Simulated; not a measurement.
## GaN under strains and displacements

The calculation used an electronic-structure code, DFT PBEsol, scalar-relativistic, plane waves, PAW.

Cutoff 420 eV; k points 10×10×10 on the computed 2-atom cell (Γ-centred); Gaussian smearing, width 0.02 eV; no spin polarisation.

Reference cell:

```yaml
crystal:
  lattice:
    - [0.00000, 2.25350, 2.25350]
    - [2.25350, 0.00000, 2.25350]
    - [2.25350, 2.25350, 0.00000]
  atoms:
    - { symbol: Ga, position: [0.00000, 0.00000, 0.00000] }
    - { symbol: N, position: [0.75000, 0.75000, 0.75000] }
```

Each variant moves atoms of this cell by the vectors given, if any (Å), and then applies a symmetric strain (tensor components, Cartesian axes). The reference cell isn't relaxed at this level. Energies are per atom at zero smearing, counted from the lowest variant. Pressure is positive in compression.

1. strain (xx yy zz yz xz xy, %) -1.87 -0.87 4.63 0.00 0.00 2.76; moves: Ga1 (0.000, 0.000, -0.150); N2 (0.000, 0.000, 0.150)
2. strain (xx yy zz yz xz xy, %) 3.90 5.57 5.23 0.33 -0.10 0.06; moves: Ga1 (-0.017, -0.021, -0.012); N2 (0.017, 0.021, 0.012)
3. no strain; moves: Ga1 (-0.005, 0.043, 0.014)
4. strain (xx yy zz yz xz xy, %) 0.82 0.82 0.82 0.00 0.00 0.00
5. no strain; moves: Ga1 (-0.128, -0.351, 0.036)
6. strain (xx yy zz yz xz xy, %) -2.12 -2.12 -2.12 0.00 0.00 0.00
7. strain (xx yy zz yz xz xy, %) 1.77 1.77 1.77 0.00 0.00 0.00

```csv
variant,ΔE (meV/atom),P (GPa),largest force (eV/Å),gap on mesh (eV),space group
1,240.2,0.32,2.86,0.87,C2
2,135.3,-19.96,0.54,0.66,P1
3,0.4,-0.90,0.56,1.58,P1
4,0.0,-5.37,0.00,1.51,F-43m
5,377.0,11.32,4.45,1.42,P1
6,17.8,12.50,0.00,2.07,F-43m
7,15.9,-9.70,0.00,1.33,F-43m
```

This zinc-blende form isn't the usual stable structure of the compound.

Run times: 7 timed runs behind this (PBEsol single point; inputs of 2 atoms) needed 5 to 53 s of wall time each (median 27 s), on one thread (processor not recorded). Launch command: `dft run input.yaml --threads 1 --pin off --max-ram 1331MiB --backend cpu --events-out ev --progress --plain --runs-dir out`. The program was a development build.
